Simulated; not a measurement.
EuCd2Sb2:

```
Eu Sb Cd
1.0
     4.74392    0.00000    0.00000
    -2.37196    4.10836    0.00000
     0.00000    0.00000    7.70452
Eu Sb Cd
1 2 2
Cartesian
  0.0000 0.0000 0.0000
  0.0000 2.7389 1.8921
  2.3720 1.3695 5.8124
  0.0000 2.7389 4.8900
  2.3720 1.3695 2.8145
```

The cell is a database's computed one.

Base run:

```yaml
Program: an electronic-structure code
Functional: BLYP
Potentials_or_basis: built-in PAW
Cutoff: "420 eV (not typed: the program's choice for these potentials)"
k_mesh: 7 × 7 × 4
Occupations: fermi-dirac, width 0.05 eV
Spin: collinear spin, ferromagnetic start
Starting_moments: "[7.0, 0.0, 0.0, 0.0, 0.0] μB"
```

Its results: band gap on the k mesh none (metal or under the smearing width); pressure 3.7 GPa; net moment 6.96 μB per cell; site moments Eu +6.86; Sb -0.02; Cd +0.00 μB; largest force 0.225 eV/Å.

The run is repeated on the same cell with these changes: functional from BLYP to r2SCAN; cutoff from 420 eV (not typed: the program's choice for these potentials) to 500 eV (not typed: the program's choice for these potentials). What comes out?

Band gap on the k mesh none (metal or under the smearing width); pressure -0.1 GPa; net moment 6.97 μB per cell; site moments Eu +6.91; Sb -0.03; Cd -0.01 μB; largest force 0.032 eV/Å.

Caveats: spin-orbit coupling is left out, which moves the levels of the heavy elements; a cell with one magnetic atom can't hold antiferromagnetic order, which such compounds often take; without U or exact exchange the f levels are misplaced, which can close gaps and shift moments and volumes; the PAW data sets come from PBE, with cores solved anew for the run's functional, which leaves a small shift of forces and pressure; the magnetic or orbital state may not be the lowest (some runs).

Wall times with 5 atoms in the input: BLYP band structure, 30 s; r2SCAN band structure, 57 s. They ran on 2 threads of Intel Xeon 6975P-C (Granite Rapids). Launch command: `dft run input.yaml --threads 2 --pin off --max-ram 5632MiB --backend cpu --events-out ev --progress --plain --runs-dir out`. Each time covers all that its run computed. The hosts were shared with other jobs. The program was a development build.
